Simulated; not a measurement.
SrBi$_{3}$: levels along high-symmetry lines

```
Sr Bi
1.0
     5.05222    0.00000    0.00000
     0.00000    5.05222    0.00000
     0.00000    0.00000    5.05222
Sr Bi
1 3
Direct
  0.00000 0.00000 0.00000
  0.50000 0.50000 0.00000
  0.50000 0.00000 0.50000
  0.00000 0.50000 0.50000
```

Atom numbers follow the list: Sr1, Bi2, Bi3, Bi4.

Structure from Materials Project entry mp-23159 (possibly hypothetical), not relaxed further.

No spin–orbit coupling, which matters for the heavy atoms here.

These are results of DFT, r2SCAN, all-electron LAPW, scalar-relativistic, not measurements.

The runs use a Γ-centred 8×8×8 k mesh, Fermi–Dirac smearing of 0.05 eV, basis error target 1 meV/atom, no spin polarisation.

Points in fractions of the reciprocal vectors of this cell: Γ (0, 0, 0), X (0, 0.5, 0), M (0.5, 0.5, 0), R (0.5, 0.5, 0.5). The path joins them by straight lines in the order Γ–X–M–Γ–R–X–R–M; legs that retrace an earlier one aren't tabulated. Energies are in eV from the Fermi level.

Problem. Metal or insulator at this level of theory?

Solution. No gap opens: metallic or semimetallic.

Problem. Tabulate bands 61 to 68, counted from the lowest band of the run, along the path.

Solution. 
```json
{"k (1/Å)": "0.00", "point": "Γ", "band 61": "-3.56", "band 62": "-3.56", "band 63": "-3.56", "band 64": "0.40", "band 65": "0.40", "band 66": "0.40", "band 67": "2.04", "band 68": "2.51"}
{"k (1/Å)": "0.16", "point": "", "band 61": "-3.49", "band 62": "-3.49", "band 63": "-3.38", "band 64": "-0.14", "band 65": "0.12", "band 66": "0.12", "band 67": "2.09", "band 68": "2.42"}
{"k (1/Å)": "0.31", "point": "", "band 61": "-3.31", "band 62": "-3.31", "band 63": "-2.90", "band 64": "-0.92", "band 65": "-0.41", "band 66": "-0.41", "band 67": "1.16", "band 68": "2.37"}
{"k (1/Å)": "0.47", "point": "", "band 61": "-3.09", "band 62": "-3.09", "band 63": "-2.26", "band 64": "-1.45", "band 65": "-0.88", "band 66": "-0.88", "band 67": "0.15", "band 68": "2.02"}
{"k (1/Å)": "0.62", "point": "X", "band 61": "-2.97", "band 62": "-2.97", "band 63": "-1.83", "band 64": "-1.64", "band 65": "-1.07", "band 66": "-1.07", "band 67": "-0.42", "band 68": "1.88"}
{"k (1/Å)": "0.78", "point": "", "band 61": "-2.94", "band 62": "-2.86", "band 63": "-2.68", "band 64": "-1.64", "band 65": "-1.16", "band 66": "-0.36", "band 67": "-0.03", "band 68": "1.48"}
{"k (1/Å)": "0.93", "point": "", "band 61": "-3.65", "band 62": "-2.84", "band 63": "-2.54", "band 64": "-1.41", "band 65": "-1.34", "band 66": "-0.48", "band 67": "0.61", "band 68": "1.22"}
{"k (1/Å)": "1.09", "point": "", "band 61": "-4.30", "band 62": "-2.68", "band 63": "-2.04", "band 64": "-1.51", "band 65": "-1.13", "band 66": "-0.82", "band 67": "-0.32", "band 68": "2.16"}
{"k (1/Å)": "1.24", "point": "M", "band 61": "-4.53", "band 62": "-2.58", "band 63": "-1.57", "band 64": "-1.57", "band 65": "-1.00", "band 66": "-1.00", "band 67": "-0.94", "band 68": "2.52"}
{"k (1/Å)": "1.46", "point": "", "band 61": "-4.12", "band 62": "-2.74", "band 63": "-2.31", "band 64": "-1.38", "band 65": "-1.08", "band 66": "-0.76", "band 67": "0.04", "band 68": "1.63"}
{"k (1/Å)": "1.68", "point": "", "band 61": "-3.71", "band 62": "-3.01", "band 63": "-2.26", "band 64": "-1.70", "band 65": "-0.85", "band 66": "0.17", "band 67": "0.36", "band 68": "1.37"}
{"k (1/Å)": "1.90", "point": "", "band 61": "-3.65", "band 62": "-3.42", "band 63": "-2.96", "band 64": "-0.76", "band 65": "-0.09", "band 66": "0.25", "band 67": "1.71", "band 68": "2.48"}
{"k (1/Å)": "2.12", "point": "Γ", "band 61": "-3.56", "band 62": "-3.56", "band 63": "-3.56", "band 64": "0.40", "band 65": "0.40", "band 66": "0.40", "band 67": "2.04", "band 68": "2.51"}
{"k (1/Å)": "2.39", "point": "", "band 61": "-3.92", "band 62": "-2.90", "band 63": "-2.90", "band 64": "-0.84", "band 65": "-0.84", "band 66": "0.72", "band 67": "1.00", "band 68": "2.74"}
{"k (1/Å)": "2.66", "point": "", "band 61": "-4.39", "band 62": "-2.63", "band 63": "-2.63", "band 64": "-1.70", "band 65": "-0.82", "band 66": "-0.82", "band 67": "1.61", "band 68": "2.82"}
{"k (1/Å)": "2.93", "point": "", "band 61": "-4.66", "band 62": "-3.58", "band 63": "-3.53", "band 64": "-3.53", "band 65": "1.50", "band 66": "1.50", "band 67": "2.62", "band 68": "2.81"}
{"k (1/Å)": "3.20", "point": "R", "band 61": "-5.13", "band 62": "-3.85", "band 63": "-3.85", "band 64": "-3.85", "band 65": "1.91", "band 66": "3.49", "band 67": "3.49", "band 68": "3.49"}
{"k (1/Å)": "3.42", "point": "", "band 61": "-4.73", "band 62": "-3.86", "band 63": "-3.70", "band 64": "-3.46", "band 65": "1.74", "band 66": "2.22", "band 67": "2.51", "band 68": "2.93"}
{"k (1/Å)": "3.64", "point": "", "band 61": "-4.02", "band 62": "-3.59", "band 63": "-3.24", "band 64": "-2.17", "band 65": "-0.53", "band 66": "0.96", "band 67": "1.57", "band 68": "2.17"}
{"k (1/Å)": "3.86", "point": "", "band 61": "-3.35", "band 62": "-2.76", "band 63": "-2.48", "band 64": "-2.29", "band 65": "-0.62", "band 66": "-0.16", "band 67": "0.05", "band 68": "1.40"}
{"k (1/Å)": "4.08", "point": "X", "band 61": "-2.97", "band 62": "-2.97", "band 63": "-1.83", "band 64": "-1.64", "band 65": "-1.07", "band 66": "-1.07", "band 67": "-0.42", "band 68": "1.88"}
{"k (1/Å)": "4.96", "point": "R", "band 61": "-5.13", "band 62": "-3.85", "band 63": "-3.85", "band 64": "-3.85", "band 65": "1.91", "band 66": "3.49", "band 67": "3.49", "band 68": "3.49"}
{"k (1/Å)": "5.11", "point": "", "band 61": "-4.90", "band 62": "-3.96", "band 63": "-3.67", "band 64": "-3.67", "band 65": "2.18", "band 66": "2.63", "band 67": "2.63", "band 68": "2.86"}
{"k (1/Å)": "5.27", "point": "", "band 61": "-4.24", "band 62": "-4.21", "band 63": "-3.17", "band 64": "-3.17", "band 65": "1.32", "band 66": "1.32", "band 67": "1.45", "band 68": "2.83"}
{"k (1/Å)": "5.43", "point": "", "band 61": "-4.44", "band 62": "-3.30", "band 63": "-2.38", "band 64": "-2.38", "band 65": "-0.04", "band 66": "-0.01", "band 67": "-0.01", "band 68": "2.61"}
{"k (1/Å)": "5.58", "point": "M", "band 61": "-4.53", "band 62": "-2.58", "band 63": "-1.57", "band 64": "-1.57", "band 65": "-1.00", "band 66": "-1.00", "band 67": "-0.94", "band 68": "2.52"}
```

The run behind this (4 atoms in its input) took 2.1 min on one thread (processor not recorded). The program was a development build.
